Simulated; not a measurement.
# CdBr2: energies, forces and stress near the listed structure

How do energy, forces, pressure and gap of CdBr2 change under random distortions, swapped elements, other functionals? Each case is one self-consistent run.

Method: DFT PBE, scalar-relativistic, plane waves, PAW.

**1. The starting structure**

It takes space group R-3m (No. 166, trigonal). Conventional cell: a = 3.950 Å, b = 3.950 Å, c = 18.670 Å, α = 90.00°, β = 90.00°, γ = 120.00°. Cd (site symmetry -3m) has 6 Br at 2.76 Å as nearest neighbours. Br (site symmetry 3m) has 3 Cd at 2.76 Å as nearest neighbours.

As a file:

```
Cd Br
1.0
     1.97500    1.14027    6.22333
    -1.97500    1.14027    6.22333
     0.00000   -2.28053    6.22333
Cd Br
1 2
Direct
  0.00000 0.00000 0.00000
  0.25000 0.25000 0.25000
  0.75000 0.75000 0.75000
```

The structure comes from the Crystallography Open Database.

**2. One element swapped: Br → Cl, probe on a coarse mesh**

What differs from the listed cell: Cl takes all sites of Br, and lengths are scaled by 0.944 as a first guess of the size; strain xx, yy, zz, yz, xz, xy = +2.2, +2.2, +2.2, +0.0, +0.0, +0.0 %.

The input, input.yaml:

```yaml
crystal:
  lattice:
    - [1.9042038311, 1.0993925945, 6.0002477349]
    - [-1.9042038311, 1.0993925945, 6.0002477349]
    - [0.0, -2.198785189, 6.0002477349]
  atoms:
    - { symbol: Cd, position: [0.0, 0.0, 0.0] }
    - { symbol: Cl, position: [0.25, 0.25, 0.25] }
    - { symbol: Cl, position: [0.75, 0.75, 0.75] }
basis:
  ecutwfc: 420
kpoints:
  mp_grid: { grid: [6, 6, 6] }
hamiltonian:
  xc: pbe
scf:
  occupations: { method: gaussian, width: 0.1 }
output:
  forces: true
  stress: true
  eigenvalues: true
```

The log of the run, shortened:

```text
Warning: RAYON_NUM_THREADS=1 ignored (pool sized by the plan → 1); use --threads N
[...]
Pseudopotentials: kind: paw
Pseudopotential: Cd, paw, valence charge 20, recommended cutoff 420 eV (normal), Cd.paw
Pseudopotential: Cl, paw, valence charge 7, recommended cutoff 420 eV (normal), Cl.paw
Functional definition: PBE
[...]
Crystal: 3 atoms, lattice volume = 75.368 Å³
Basis set: ecut = 420 eV, 1479 PW (Γ), FFT grids on a1−a3, a2−a3, a3, exchange–correlation on 54×54×90 points (8 copies of the dense FFT grid, shifted against one another)
Bands: 21, of which v1, the nominal top of the filled ones, is band 17 counted from 1 (16 counted from 0)
Symmetry: 12 space group operations
Space group: R-3m (ITA 166), of the structure as read, at distance tolerance 4.2e-5 Å
k-points: 32 of 216
[...]
SCF iter   1: F=—  HF=-10416.713086 eV  |F-HF|=—  |Δ(HF+E_count)|=         —  Δρ=4.11e-4  dr2=6.36e-5  ethr=1.77e-3  ⟨swp⟩=5.7  Hψ=3070  notcnv=0
[...]
SCF iter   6: F=-10416.713909 eV  HF=-10416.713909 eV  |F-HF|=5.73e-9  |Δ(HF+E_count)|=   2.61e-9  Δρ=3.93e-6  dr2=1.16e-8  ethr=1.74e-10  ⟨swp⟩=2.0  Hψ=2339  notcnv=0
[...]
SCF converged after 6 iterations
Free energy (F): -10416.713909 eV
[...]
E sigma→0 (E₀):  -10416.713909 eV
Fermi energy:    5.489777 eV
[...]
--- Forces (eV/Å), atoms counted from 1 ---
  atom   1  Cd    -0.00000000     0.00000000     0.00000000
  atom   2  Cl     0.00000000    -0.00000000     0.19453956
  atom   3  Cl    -0.00000000     0.00000000    -0.19453956
[...]
--- Stress (GPa, compression-positive) ---
        1.640792       0.000000       0.000000
        0.000000       1.640792       0.000000
        0.000000       0.000000       0.327369
  P = ⅓ Tr σ = 1.2030 GPa (12.030 kbar)
--- Band table (eV; the first three rows and the last of 32) ---
  k-point 0: bands = ["-96.3912", "-57.4792", "-57.4792", "-57.4700", "-9.9188", "-9.2682", "-2.7299", "-2.7299", "-2.5962", "-2.3465", "-2.3465", "0.6785", "3.2284", "3.2284", "3.4742", "3.6355", "3.6355", "7.2267", "10.0834", "13.0279", "13.0279"]
[...]
```

It took 2.9 s on 1 thread of an x86-64 CPU, shared host; peak memory 0.54 GiB.

**3. One element swapped: Br → Cl**

Changes to input.yaml since step 2:

```diff
@@ -12,3 +12,3 @@
 kpoints:
-  mp_grid: { grid: [6, 6, 6] }
+  mp_grid: { grid: [9, 9, 9] }
 hamiltonian:
@@ -16,3 +16,3 @@
 scf:
-  occupations: { method: gaussian, width: 0.1 }
+  occupations: { method: gaussian, width: 0.02 }
 output:
@@ -21 +21,2 @@
   eigenvalues: true
+  populations: true
```

The log of the run, shortened:

```text
Warning: RAYON_NUM_THREADS=1 ignored (pool sized by the plan → 1); use --threads N
[...]
[... 4 set-up lines as earlier in the session ...]
[...]
Crystal: 3 atoms, lattice volume = 75.368 Å³
Basis set: ecut = 420 eV, 1479 PW (Γ), FFT grids on a1−a3, a2−a3, a3, exchange–correlation on 54×54×90 points (8 copies of the dense FFT grid, shifted against one another)
Bands: 21, of which v1, the nominal top of the filled ones, is band 17 counted from 1 (16 counted from 0)
[... 2 set-up lines as earlier in the session ...]
k-points: 85 of 729
[...]
SCF converged after 6 iterations
Free energy (F): -10416.714044 eV
[...]
E sigma→0 (E₀):  -10416.714044 eV
Fermi energy:    5.485192 eV
[...]
--- Forces (eV/Å), atoms counted from 1 ---
  atom   1  Cd    -0.00000000     0.00000000     0.00000000
  atom   2  Cl     0.00000000    -0.00000000     0.19452370
  atom   3  Cl    -0.00000000     0.00000000    -0.19452370
[...]
--- Stress (GPa, compression-positive) ---
        1.638707       0.000000       0.000000
        0.000000       1.638707       0.000000
        0.000000       0.000000       0.327411
  P = ⅓ Tr σ = 1.2016 GPa (12.016 kbar)
--- Band table (eV; the first three rows and the last of 85) ---
  k-point 0: bands = ["-96.3911", "-57.4791", "-57.4791", "-57.4699", "-9.9189", "-9.2683", "-2.7299", "-2.7299", "-2.5962", "-2.3464", "-2.3464", "0.6784", "3.2283", "3.2283", "3.4741", "3.6354", "3.6354", "7.2266", "10.0834", "13.0279", "13.0279"]
[...]
--- Löwdin populations: 3 sites ---
  site symbol       q [e]
     0     Cd     18.6629
     1     Cl      7.5756
     2     Cl      7.5756
  spilling = 0.005466 (of n_electrons = 34.000000)
```

It took 6.8 s on 1 thread of an x86-64 CPU, shared host; peak memory 0.59 GiB.

Site by site:

| atom | Löwdin electrons |
| --- | --- |
| Cd1 | 18.66 |
| Cl2 | 7.58 |
| Cl3 | 7.58 |

The Löwdin counts miss 0.19 of the 34 electrons, which the atomic orbitals do not span, so they are no charges.

**4. All atoms moved at random**

The change: strain xx, yy, zz, yz, xz, xy = -1.3, +2.7, +0.8, -0.5, -0.7, -0.6 %; atoms moved by 0.06 Å root mean square, at most 0.08 Å.

The input, input.yaml:

```yaml
crystal:
  lattice:
    - [1.8978485282, 1.1294398696, 6.2512624199]
    - [-2.0018678243, 1.1522313688, 6.2800974188]
    - [-0.0322716308, -2.3718472902, 6.2822023844]
  atoms:
    - { symbol: Cd, position: [0.000930791, -0.0015806015, 0.0084318178] }
    - { symbol: Br, position: [0.2577041463, 0.2537902221, 0.2432281836] }
    - { symbol: Br, position: [0.7413630654, 0.7477883821, 0.7483423863] }
basis:
  ecutwfc: 420
kpoints:
  mp_grid: { grid: [9, 9, 9] }
hamiltonian:
  xc: pbe
scf:
  occupations: { method: gaussian, width: 0.02 }
output:
  forces: true
  stress: true
  eigenvalues: true
```

The log of the run, shortened:

```text
Warning: RAYON_NUM_THREADS=1 ignored (pool sized by the plan → 1); use --threads N
[...]
[... 2 set-up lines as earlier in the session ...]
Pseudopotential: Br, paw, valence charge 7, recommended cutoff 420 eV (normal), Br.paw
[... 1 set-up line as earlier in the session ...]
[...]
Crystal: 3 atoms, lattice volume = 85.896 Å³
Basis set: ecut = 420 eV, 1685 PW (Γ), FFT grids on a1−a2, a1−a3, a1, exchange–correlation on 54×54×90 points (8 copies of the dense FFT grid, shifted against one another)
Bands: 21, of which v1, the nominal top of the filled ones, is band 17 counted from 1 (16 counted from 0)
Symmetry: 1 space group operations
Space group: P1 (ITA 1), of the structure as read, at distance tolerance 4.4e-5 Å
k-points: 365 of 729 (time reversal used)
[...]
SCF iter   1: F=—  HF=-13823.344785 eV  |F-HF|=—  |Δ(HF+E_count)|=         —  Δρ=4.47e-4  dr2=9.96e-5  ethr=1.77e-3  ⟨swp⟩=6.4  Hψ=38204  notcnv=0
[...]
SCF iter   6: F=-13823.346014 eV  HF=-13823.346014 eV  |F-HF|=4.16e-9  |Δ(HF+E_count)|=   6.67e-8  Δρ=4.47e-6  dr2=1.83e-8  ethr=2.64e-10  ⟨swp⟩=2.9  Hψ=31062  notcnv=0
[...]
SCF converged after 6 iterations
Free energy (F): -13823.346014 eV
[...]
E sigma→0 (E₀):  -13823.346014 eV
Fermi energy:    5.842022 eV
[...]
--- Forces (eV/Å), atoms counted from 1 ---
  atom   1  Cd    -0.07138910     0.00854001    -0.46571557
  atom   2  Br    -0.05609197    -0.10377957    -0.24152651
  atom   3  Br     0.12747778     0.09524003     0.70720236
[...]
--- Stress (GPa, compression-positive) ---
        4.602681       0.319595       0.487697
        0.319595       3.168277       0.489318
        0.487697       0.489318       3.878195
  P = ⅓ Tr σ = 3.8831 GPa (38.831 kbar)
--- Band table (eV; the first three rows and the last of 365) ---
  k-point 0: bands = ["-96.4117", "-57.5021", "-57.4925", "-57.4860", "-9.6678", "-8.8920", "-2.7533", "-2.7181", "-2.5668", "-2.3810", "-2.3699", "0.9233", "3.6873", "3.7808", "4.1349", "4.1867", "4.3050", "7.2884", "9.6176", "12.0024", "12.5763"]
[...]
```

It took 44 s on 1 thread of an x86-64 CPU, shared host; peak memory 1 GiB.

Sizes of the forces (eV/Å): Cd1 0.47, Br2 0.27, Br3 0.72.

**5. A random distortion**

What differs from the listed cell: strain xx, yy, zz, yz, xz, xy = -0.8, -1.9, +3.2, +1.6, +1.2, -0.1 %; atoms moved by 0.15 Å root mean square, at most 0.20 Å.

The input, input.yaml:

```yaml
crystal:
  lattice:
    - [2.0301735173, 1.2144760679, 6.4622491128]
    - [-1.8898458344, 1.2202035676, 6.4166661146]
    - [0.0751240017, -2.1393203938, 6.3853405543]
  atoms:
    - { symbol: Cd, position: [-0.020214575, -0.0177791319, 0.0219058568] }
    - { symbol: Br, position: [0.2604967275, 0.2826334372, 0.2354156459] }
    - { symbol: Br, position: [0.7597178475, 0.7351456946, 0.7426784973] }
basis:
  ecutwfc: 420
kpoints:
  mp_grid: { grid: [9, 9, 9] }
hamiltonian:
  xc: pbe
scf:
  occupations: { method: gaussian, width: 0.02 }
output:
  forces: true
  stress: true
  eigenvalues: true
```

The log of the run, shortened:

```text
Warning: RAYON_NUM_THREADS=1 ignored (pool sized by the plan → 1); use --threads N
[...]
[... 4 set-up lines as earlier in the session ...]
[...]
Crystal: 3 atoms, lattice volume = 84.462 Å³
Basis set: ecut = 420 eV, 1667 PW (Γ), FFT grids on a1−a3, a2−a3, a3, exchange–correlation on 54×54×96 points (8 copies of the dense FFT grid, shifted against one another)
Bands: 21, of which v1, the nominal top of the filled ones, is band 17 counted from 1 (16 counted from 0)
[... 2 set-up lines as earlier in the session ...]
k-points: 365 of 729 (time reversal used)
[...]
SCF iter   1: F=—  HF=-13823.051153 eV  |F-HF|=—  |Δ(HF+E_count)|=         —  Δρ=5.76e-4  dr2=2.29e-4  ethr=1.77e-3  ⟨swp⟩=6.5  Hψ=38725  notcnv=0
[...]
SCF iter   6: F=-13823.052382 eV  HF=-13823.052382 eV  |F-HF|=1.70e-8  |Δ(HF+E_count)|=   1.01e-7  Δρ=4.81e-6  dr2=2.47e-8  ethr=2.94e-10  ⟨swp⟩=6.0  Hψ=36058  notcnv=0
[...]
SCF converged after 6 iterations
Free energy (F): -13823.052382 eV
[...]
E sigma→0 (E₀):  -13823.052382 eV
Fermi energy:    6.218108 eV
[...]
--- Forces (eV/Å), atoms counted from 1 ---
  atom   1  Cd    -0.34351586     0.72690664     1.21760726
  atom   2  Br     0.45517027    -0.39845730    -1.82060451
  atom   3  Br    -0.11166125    -0.32842995     0.60308726
[...]
--- Stress (GPa, compression-positive) ---
        8.968177      -0.568002      -1.401695
       -0.568002       7.661315       0.039929
       -1.401695       0.039929       7.084330
  P = ⅓ Tr σ = 7.9046 GPa (79.046 kbar)
--- Band table (eV; the first three rows and the last of 365) ---
  k-point 0: bands = ["-96.2573", "-57.3513", "-57.3447", "-57.3342", "-9.8786", "-8.7039", "-2.7888", "-2.6775", "-2.5036", "-2.2741", "-2.2671", "1.0429", "3.7182", "3.8924", "4.2476", "4.6306", "4.6542", "7.7348", "9.9495", "12.4792", "12.7188"]
[...]
```

Wall time 40 s (1 thread of an x86-64 CPU, shared host); peak memory 1 GiB.

**6. Substitution of an element: Br → Cl, probe on a coarse mesh**

Against the listed cell: Cl takes all sites of Br, and lengths are scaled by 0.944 as a first guess of the size; strain xx, yy, zz, yz, xz, xy = -1.3, -1.3, +7.7, +0.0, +0.0, +0.0 %; atoms moved by 0.06 Å root mean square, at most 0.07 Å.

The input, input.yaml:

```yaml
crystal:
  lattice:
    - [1.8400295413, 1.062341551, 6.3266252203]
    - [-1.8400295413, 1.062341551, 6.3266252203]
    - [0.0, -2.1246831021, 6.3266252203]
  atoms:
    - { symbol: Cd, position: [0.0, 0.0, 0.0] }
    - { symbol: Cl, position: [0.2539359792, 0.2539359792, 0.2539359792] }
    - { symbol: Cl, position: [0.7460640208, 0.7460640208, 0.7460640208] }
basis:
  ecutwfc: 420
kpoints:
  mp_grid: { grid: [6, 6, 6] }
hamiltonian:
  xc: pbe
scf:
  occupations: { method: gaussian, width: 0.1 }
output:
  forces: true
  stress: true
  eigenvalues: true
```

The log of the run, shortened:

```text
[...]
SCF converged after 6 iterations
Free energy (F): -10416.626963 eV
[...]
E sigma→0 (E₀):  -10416.626963 eV
Fermi energy:    5.887387 eV
[...]
--- Forces (eV/Å), atoms counted from 1 ---
  atom   1  Cd    -0.00000000     0.00000000    -0.00000000
  atom   2  Cl     0.00000000     0.00000000    -0.25694130
  atom   3  Cl     0.00000000    -0.00000000     0.25694130
[...]
--- Stress (GPa, compression-positive) ---
        5.701884       0.000000       0.000000
        0.000000       5.701884       0.000000
        0.000000       0.000000       2.416669
  P = ⅓ Tr σ = 4.6068 GPa (46.068 kbar)
--- Band table (eV; the first three rows and the last of 32) ---
  k-point 0: bands = ["-96.1834", "-57.2797", "-57.2797", "-57.2572", "-9.9804", "-9.3426", "-2.6346", "-2.6346", "-2.5065", "-2.1754", "-2.1754", "0.6747", "3.3252", "3.3988", "3.3988", "3.9600", "3.9600", "7.7602", "10.4467", "13.6063", "13.6063"]
[...]
```

Wall time 2.1 s (1 thread of an x86-64 CPU, shared host); peak memory 0.54 GiB.

**7. One element swapped: Br → Cl**

Changes to input.yaml since step 6:

```diff
@@ -12,3 +12,3 @@
 kpoints:
-  mp_grid: { grid: [6, 6, 6] }
+  mp_grid: { grid: [9, 9, 9] }
 hamiltonian:
@@ -16,3 +16,3 @@
 scf:
-  occupations: { method: gaussian, width: 0.1 }
+  occupations: { method: gaussian, width: 0.02 }
 output:
```

The log of the run, shortened:

```text
Warning: RAYON_NUM_THREADS=1 ignored (pool sized by the plan → 1); use --threads N
[...]
[... 4 set-up lines as earlier in the session ...]
[...]
Crystal: 3 atoms, lattice volume = 74.201 Å³
Basis set: ecut = 420 eV, 1449 PW (Γ), FFT grids on a1−a3, a2−a3, a3, exchange–correlation on 50×50×90 points (8 copies of the dense FFT grid, shifted against one another)
Bands: 21, of which v1, the nominal top of the filled ones, is band 17 counted from 1 (16 counted from 0)
[... 2 set-up lines as earlier in the session ...]
k-points: 85 of 729
[...]
SCF iter   1: F=—  HF=-10416.626292 eV  |F-HF|=—  |Δ(HF+E_count)|=         —  Δρ=5.54e-4  dr2=1.52e-4  ethr=1.77e-3  ⟨swp⟩=6.1  Hψ=8223  notcnv=0
[...]
SCF iter   6: F=-10416.627187 eV  HF=-10416.627187 eV  |F-HF|=2.03e-8  |Δ(HF+E_count)|=   1.37e-7  Δρ=7.16e-6  dr2=5.20e-8  ethr=2.94e-10  ⟨swp⟩=5.0  Hψ=7440  notcnv=0
[...]
SCF converged after 6 iterations
Free energy (F): -10416.627187 eV
[...]
E sigma→0 (E₀):  -10416.627187 eV
Fermi energy:    5.885656 eV
[...]
--- Forces (eV/Å), atoms counted from 1 ---
  atom   1  Cd     0.00000000     0.00000000     0.00000000
  atom   2  Cl     0.00000000     0.00000000    -0.25689813
  atom   3  Cl     0.00000000    -0.00000000     0.25689813
[...]
--- Stress (GPa, compression-positive) ---
        5.698741       0.000000       0.000000
        0.000000       5.698741       0.000000
       -0.000000       0.000000       2.416841
  P = ⅓ Tr σ = 4.6048 GPa (46.048 kbar)
--- Band table (eV; the first three rows and the last of 85) ---
  k-point 0: bands = ["-96.1835", "-57.2798", "-57.2798", "-57.2572", "-9.9806", "-9.3428", "-2.6346", "-2.6346", "-2.5065", "-2.1753", "-2.1753", "0.6746", "3.3250", "3.3986", "3.3986", "3.9598", "3.9598", "7.7601", "10.4467", "13.6063", "13.6063"]
[...]
```

Run time: 4.9 s. Hardware: 1 thread of an x86-64 CPU, shared host; peak memory 0.59 GiB.

**8. Functional and cell changed: r2SCAN**

What differs from the listed cell: strain xx, yy, zz, yz, xz, xy = -0.8, -0.8, +0.7, +0.0, +0.0, +0.0 %; atoms moved by 0.06 Å root mean square, at most 0.07 Å.

The input, input.yaml:

```yaml
crystal:
  lattice:
    - [1.9589431759, 1.1309963699, 6.2660842771]
    - [-1.9589431759, 1.1309963699, 6.2660842771]
    - [0.0, -2.2619927399, 6.2660842771]
  atoms:
    - { symbol: Cd, position: [0.0, 0.0, 0.0] }
    - { symbol: Br, position: [0.2460640208, 0.2460640208, 0.2460640208] }
    - { symbol: Br, position: [0.7539359792, 0.7539359792, 0.7539359792] }
basis:
  ecutwfc: 500
kpoints:
  mp_grid: { grid: [9, 9, 9] }
hamiltonian:
  xc: r2scan
scf:
  occupations: { method: gaussian, width: 0.02 }
output:
  forces: true
  stress: true
  eigenvalues: true
  populations: true
```

The log of the run, shortened:

```text
Warning: RAYON_NUM_THREADS=1 ignored (pool sized by the plan → 1); use --threads N
[...]
[... 1 set-up line as earlier in the session ...]
Pseudopotential: Cd, paw, valence charge 20, recommended cutoff 500 eV (meta_gga), Cd.paw
Pseudopotential: Br, paw, valence charge 7, recommended cutoff 500 eV (meta_gga), Br.paw
Functional definition: r2SCAN
[...]
Crystal: 3 atoms, lattice volume = 83.297 Å³
Basis set: ecut = 500 eV, 2081 PW (Γ), FFT grids on a1−a3, a2−a3, a3, exchange–correlation on 120×120×200 points (64 copies of the dense FFT grid, shifted against one another)
Bands: 21, of which v1, the nominal top of the filled ones, is band 17 counted from 1 (16 counted from 0)
[... 1 set-up line as earlier in the session ...]
Space group: R-3m (ITA 166), of the structure as read, at distance tolerance 4.4e-5 Å
k-points: 85 of 729
[...]
SCF converged after 6 iterations
Free energy (F): -13857.037167 eV
[...]
E sigma→0 (E₀):  -13857.037167 eV
Fermi energy:    6.048881 eV
[...]
--- Forces (eV/Å), atoms counted from 1 ---
  atom   1  Cd     0.00000000     0.00000000    -0.00000000
  atom   2  Br     0.00000000    -0.00000000     0.35184521
  atom   3  Br    -0.00000000     0.00000000    -0.35184521
[...]
--- Stress (GPa, compression-positive) ---
        1.262871       0.000000       0.000000
        0.000000       1.262871       0.000000
        0.000000       0.000000      -0.119324
  P = ⅓ Tr σ = 0.8021 GPa (8.021 kbar)
--- Band table (eV; the first three rows and the last of 85) ---
  k-point 0: bands = ["-99.2292", "-59.4091", "-59.4091", "-59.3932", "-10.0136", "-9.3664", "-2.9254", "-2.9254", "-2.8148", "-2.6471", "-2.6471", "0.6554", "3.9873", "3.9873", "4.0888", "4.1982", "4.1982", "7.7222", "10.4507", "13.2156", "13.2156"]
[...]
--- Löwdin populations: 3 sites ---
  site symbol       q [e]
     0     Cd     18.7002
     1     Br      7.5539
     2     Br      7.5539
  spilling = 0.005647 (of n_electrons = 34.000000)
```

Run time: 16 s. Hardware: 1 thread of an x86-64 CPU, shared host; peak memory 0.82 GiB.

By site:

```
atom  Löwdin electrons
 Cd1             18.70
 Br2              7.55
 Br3              7.55
```

The Löwdin counts miss 0.19 of the 34 electrons, which the atomic orbitals do not span, so they are no charges.

**9. Results**

| step | case | energy (meV/atom) | pressure (GPa) | largest force (eV/Å) | gap on the mesh (eV) |
| --- | --- | --- | --- | --- | --- |
| 3 | one element swapped: Br → Cl | n/a | 1.2 | 0.19 | 3.48 |
| 4 | all atoms moved at random | +0.0 | 3.9 | 0.72 | 2.89 |
| 5 | a random distortion | +97.9 | 7.9 | 1.92 | 3.03 |
| 7 | one element swapped: Br → Cl | n/a | 4.6 | 0.26 | 3.75 |
| 8 | functional and cell changed: r2SCAN | n/a | 0.8 | 0.35 | 3.35 |

Energies are counted from step 4, with the smearing taken to zero. Other atoms or functionals have another zero of energy (n/a). 

In words: Among the distorted cells of the listed formula and level the largest force, 1.92 eV/Å, acts on Br2 in step 5. Among the distorted cells the gap runs from 2.89 eV to 3.03 eV.
